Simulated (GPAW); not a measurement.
# PbO (Litharge) (P4/nmm) in GPAW: further runs

The runs below take PbO (Litharge) through dielectric tensor, hybrid scf, with PBE, r2SCAN0+D3(BJ).

Program: GPAW 26.7.0. These are calculated values, not measurements. Logs are shortened: lines on timing, memory, paths and dates and some standing lists are left out, and cuts for length are marked. The log counts tension as positive stress, the text compression.

## 1. The structure

Symmetry: P4/nmm, No. 129, tetragonal system. The conventional cell has a = 3.990 Å, b = 3.990 Å, c = 5.010 Å, α = 90.00°, β = 90.00°, γ = 90.00°. Pb (site symmetry 4mm) is surrounded by 4 O at 2.33 Å. Around O (site symmetry -4m2) lie 4 Pb at 2.33 Å.

## 2. Dielectric tensor, PBE

Contents of run.py:

```python
import numpy as np
from ase.dft.bandgap import bandgap
from ase.io import read, write
from gpaw import GPAW, PW
from gpaw.response.df import DielectricFunction

atoms = read('POSCAR')

calc = GPAW(mode=PW(550),
            xc='PBE',
            kpts={'size': (6, 6, 5), 'gamma': True},
            occupations={'name': 'fermi-dirac', 'width': 0.001},
            nbands=33,
            convergence={'density': 1e-06},
            maxiter=150,
            txt='gpaw.txt')
atoms.calc = calc
energy = atoms.get_potential_energy()
calc.write('gs.gpw')
write('result.traj', atoms)
print(f'Energy: {energy:.6f} eV')
print('Fermi level:', round(calc.get_fermi_level(), 4), 'eV')
print(f'Gap: {bandgap(calc)[0]:.4f} eV, direct: {bandgap(calc, direct=True)[0]:.4f} eV')

for size in [(6, 6, 5)]:
    name = 'x'.join(str(n) for n in size)
    dense = calc.fixed_density(kpts={'size': size, 'gamma': True},
                               nbands=66, convergence={'bands': 60, 'eigenstates': 1e-7},
                               update_fermi_level=True, txt=f'dense-{name}.txt')
    dense.write(f'{name}.gpw', mode='all')
    df = DielectricFunction(f'{name}.gpw', frequencies=np.array([0.0]), hilbert=False, eta=0.001,
                            ecut=80, nbands=60, intraband=False, txt=f'df-{name}.txt')
    for xc in ['Bootstrap']:
        for direction in ['x', 'y', 'z', [0, 1, 1], [1, 0, 1], [1, 1, 0]]:
            e0, e = df.get_macroscopic_dielectric_constant(xc=xc, direction=direction)
            print(f'{name} {xc} {direction}: {e0:.4f} without, {e:.4f} with local fields')
```

Contents of POSCAR:

```
PbO
1.0
    3.9900000000      0.0000000000      0.0000000000
    0.0000000000      3.9900000000      0.0000000000
    0.0000000000      0.0000000000      5.0100000000
Pb O
2 2
Direct
    0.5000000000      0.0000000000      0.7600000000
    0.0000000000      0.5000000000      0.2400000000
    0.5000000000      0.5000000000      0.0000000000
    0.0000000000      0.0000000000      0.0000000000
```

Potentials or basis: GPAW PAW data sets (gpaw-data 1.2.1), pw.

Launch:

```sh
> OMP_NUM_THREADS=1 python run.py
```

gpaw.txt:

```text
__  _  _
 | _ |_)|_||  |
 |__||  | ||/\| - 26.7.0

Input parameters:
  mode=PW(ecut=550.0),
  convergence={'density': 1e-06},
  kpts=MonkhorstPack(size=(6, 6, 5), gamma=True),
  maxiter=150,
  nbands=33,
  occupations=Occupations(name='fermi-dirac', width=0.001),
  xc=XC(name='PBE')

Diagonalizing LCAO Hamiltonian
Converting LCAO to pw mode
   .---------.
  /|         |
 * |         |
 | |  Pb     |
 | |         |
 | |         |
 |Pb---------.
 |/    O    /
 O---------*

Atoms  # Å, Bohr magnetons
|   | symbol |        x |        y |        z |    initial magnetic moments |
|---|--------|----------|----------|----------|-----------------------------|
| 0 |     Pb | 1.995000 | 0.000000 | 3.807600 | ( 0.0000,  0.0000,  0.0000) |
| 1 |     Pb | 0.000000 | 1.995000 | 1.202400 | ( 0.0000,  0.0000,  0.0000) |
| 2 |      O | 1.995000 | 1.995000 | 0.000000 | ( 0.0000,  0.0000,  0.0000) |
| 3 |      O | 0.000000 | 0.000000 | 0.000000 | ( 0.0000,  0.0000,  0.0000) |

Unit cell  # Å
| periodic |        x |        y |        z |  lengths |    angles |
|----------|----------|----------|----------|----------|-----------|
|      yes | 3.990000 | 0.000000 | 0.000000 | 3.990000 | 90.000000 |
|      yes | 0.000000 | 3.990000 | 0.000000 | 3.990000 | 90.000000 |
|      yes | 0.000000 | 0.000000 | 5.010000 | 5.010000 | 90.000000 |

Number of symmetries: 8
Symmetry operations  # r_c * U_cc + t_c -> r_c
|   | kind |            matrix            |
|---|------|------------------------------|
| 0 |  E   |  1, 0, 0,  0, 1, 0,  0, 0, 1 |
| 1 |  σ   |  1, 0, 0,  0,-1, 0,  0, 0, 1 |
| 2 |  C2  |  0, 1, 0,  1, 0, 0,  0, 0,-1 |
| 3 |  S4  |  0, 1, 0, -1, 0, 0,  0, 0,-1 |
| 4 |  S4  |  0,-1, 0,  1, 0, 0,  0, 0,-1 |
| 5 |  C2  |  0,-1, 0, -1, 0, 0,  0, 0,-1 |
| 6 |  σ   | -1, 0, 0,  0, 1, 0,  0, 0, 1 |
| 7 |  C2  | -1, 0, 0,  0,-1, 0,  0, 0, 1 |

BZ-sampling:
  Number of BZ points: 180
  Number of IBZ points: 30

  Monkhorst-Pack size: [6, 6, 5]
  Monkhorst-Pack shift: [0.08333333333333333, 0.08333333333333333, 0.0]

K-points  # in reciprocal-cell coordinates
|     |                                coordinates |     weight |
|-----|--------------------------------------------|------------|
|   0 | (  0.00000000,   0.00000000,   0.00000000) | 0.00555556 |
|   1 | (  0.00000000,   0.00000000,   0.20000000) | 0.01111111 |
|   2 | (  0.00000000,   0.00000000,   0.40000000) | 0.01111111 |
|   3 | (  0.16666667,   0.00000000,   0.00000000) | 0.02222222 |
|   4 | (  0.16666667,   0.00000000,   0.20000000) | 0.04444444 |
|   5 | (  0.16666667,   0.00000000,   0.40000000) | 0.04444444 |
|   6 | (  0.16666667,   0.16666667,   0.00000000) | 0.02222222 |
|   7 | (  0.16666667,   0.16666667,   0.20000000) | 0.04444444 |
|   8 | (  0.16666667,   0.16666667,   0.40000000) | 0.04444444 |
|   9 | (  0.33333333,   0.00000000,   0.00000000) | 0.02222222 |
| ... |                                            |            |
|  29 | (  0.50000000,   0.50000000,   0.40000000) | 0.01111111 |

Plane wave coefficients: 2353
Cutoff: 550.0 eV

Spin-components: 1 (collinear spins)
Bands:           33
Projectors:      22
Spin-degeneracy: 2
Datatype:        complex128

Parallelization:
  kpt:    1
  domain: 1
  band:   1

Density:
  Valence electrons: 40.0
  Components: 1
  Grid points: [24 24 28]
  Charge: 0.0  # |e|

Potential:
  Grid points: [24 24 28]

species:
  Pb:
    name:    Lead
    Z:       82.0
    valence: 14
    core:    68
    charge:  0.0  # [|e|]
    compensation charges:
      type: gauss
      rc: 0.38  # [Å]
      lmax: 2
    cutoffs:
      filter: 2.36  # [Å]
      core: 2.43  # [Å]
    projectors
    | kind |    occ | energy [eV] | rcut [Å] |
    |------|--------|-------------|----------|
    |   6s |  2.000 |     -11.969 |    1.259 |
    |   6p |  2.000 |      -3.506 |    1.275 |
    |   5d | 10.000 |     -21.211 |    1.217 |
    |    s |        |      15.243 |    1.259 |
    |    p |        |      23.705 |    1.275 |
    |    d |        |       6.001 |    1.217 |

    Using partial waves for Pb as LCAO basis

  O:
    name:    Oxygen
    Z:       8.0
    valence: 6
    core:    2
    charge:  0.0  # [|e|]
    compensation charges:
      type: gauss
      rc: 0.21  # [Å]
      lmax: 2
    cutoffs:
      filter: 1.17  # [Å]
      core: 0.83  # [Å]
    projectors
    | kind |    occ | energy [eV] | rcut [Å] |
    |------|--------|-------------|----------|
    |   2s |  2.000 |     -23.961 |    0.688 |
    |   2p |  4.000 |      -9.029 |    0.598 |
    |    s |        |       3.251 |    0.688 |
    |    p |        |      18.182 |    0.598 |
    |    d |        |       0.000 |    0.619 |

    Using partial waves for O as LCAO basis

Reference energy: -1138630.631331  # eV

eigensolver:
  PPCG
  Converge bands: occupied
  niter=2

density mixing:
  MSR1-Mixer
  Pratt-step length: 0.05
  Maximum mixing coefficient: 0.75
  Old densities: 10
  SVD Regularization: 0.005
  Good broyden scale: 1.0
  Trust region scale: 1.0
  Backstep threshold: 4.0
  History deletion threshold: 6.0
  Fourier metric: weight=20.0, sigma=0.015

occupation numbers:
  Fermi-Dirac:
    width: 0.0010  # eV

poisson solver:
  ecut: 4400.0  # eV

xc functional:
  name: PBE with 2 nearest neighbor stencil

convergence criteria:
- Maximum integral of absolute [dens]ity change: 1e-06 electrons / valence electron
- Maximum [total energy] change in last 3 cyles: 0.0005 eV / valence electron
- Maximum integral of absolute [eigenst]ate change: 4e-08 eV^2 / valence electron
maximum number of iterations: 150

SCF iterations
|iter     | |      energy | eigst |  dens |
|---------|-|-------------|-------|-------|
|iter:   1| |  -26.045631 | +0.04 |       |
|iter:   2| |  -24.694098 | -1.28 | -0.97 |
|iter:   3| |  -22.071503 | -0.67 | -1.03 |
|iter:   4| |  -22.038298 | -2.64 | -1.51 |
|iter:   5| |  -22.034875 | -2.61 | -1.72 |
|iter:   6| |  -22.034933c| -3.62 | -2.54 |
|iter:   7| |  -22.035159c| -4.72 | -2.95 |
|iter:   8| |  -22.035115c| -5.15 | -3.22 |
|iter:   9| |  -22.035109c| -6.29 | -3.73 |
|iter:  10| |  -22.035109c| -7.21 | -4.36 |
|iter:  11| |  -22.035109c| -7.45c| -4.72 |
|iter:  12| |  -22.035109c| -8.05c| -5.62 |
|iter:  13| |  -22.035109c| -8.63c| -6.35c|

Converged in 13 steps
Energy contributions relative to reference atoms: (reference = -1138630.631331)

Energy contributions:
  Kinetic:          41.043470
  Coulomb:         -39.593382
  Zero:             -0.046232
  External:          0.000000
  Xc:              -23.438966
  Entropy:          -0.000000
  Spinorbit:         0.000000
  ----------------------------
  Free energy:     -22.035109
  Extrapolated:    -22.035109

dipole moment: (-27.962905, -27.962905, -28.214938)  # |e|*Ang

Fermi level: 5.676
Eigenvalues  # (at kpt = [0.000, 0.000, 0.000])
| band index |      eig [eV] | occ [0-2] |
|------------|---------------|-----------|
|          0 |       -12.664 |     2.000 |
|        ... |               |           |
|         12 |        -1.458 |     2.000 |
|         13 |        -1.072 |     2.000 |
|         14 |         1.419 |     2.000 |
|         15 |         1.419 |     2.000 |
|         16 |         3.934 |     2.000 |
|         17 |         4.011 |     2.000 |
[... 8 lines left out ...]
|         26 |        13.085 |     0.000 |
|         27 |        13.669 |     0.000 |
|        ... |               |           |
|         32 |        21.771 |     0.000 |

Gap: 1.124 eV
Transition (v -> c):
  (s=0, k=0, n=19, [0.00, 0.00, 0.00]) -> (s=0, k=27, n=20, [0.50, 0.50, 0.00])
Direct/indirect transitions are different
Direct gap: 2.131 eV
Transition at: (s=0, k=27, n=19, [0.50, 0.50, 0.00])
# Writing to gs.gpw (mode='')
```

Run time: 1.8 min. Hardware: 1 thread of INTEL XEON PLATINUM 8581C at 2.10GHz (Emerald Rapids), shared host; peak memory 0.46 GiB.

What came out:

* Free energy: -22.0351 eV
* Band gap on the k mesh: 1.12 eV, indirect (least direct gap 2.13 eV)
* Electronic dielectric tensor (diagonal): 7.26, 7.26, 6.68

Electronic dielectric tensor:
```
7.26 0.00 0.00
0.00 7.26 0.00
0.00 0.00 6.68
```

Caveat: the long-wavelength limit can be off by a per cent or two; spin-orbit coupling is left out, which as a rule narrows the gap of such compounds by several tenths of an eV; an odd mesh through Γ misses points on the zone boundary, where band edges often lie. PBE gaps usually lie below the measured ones, often by a third to a half.

(Continued in part 2 of 3.)
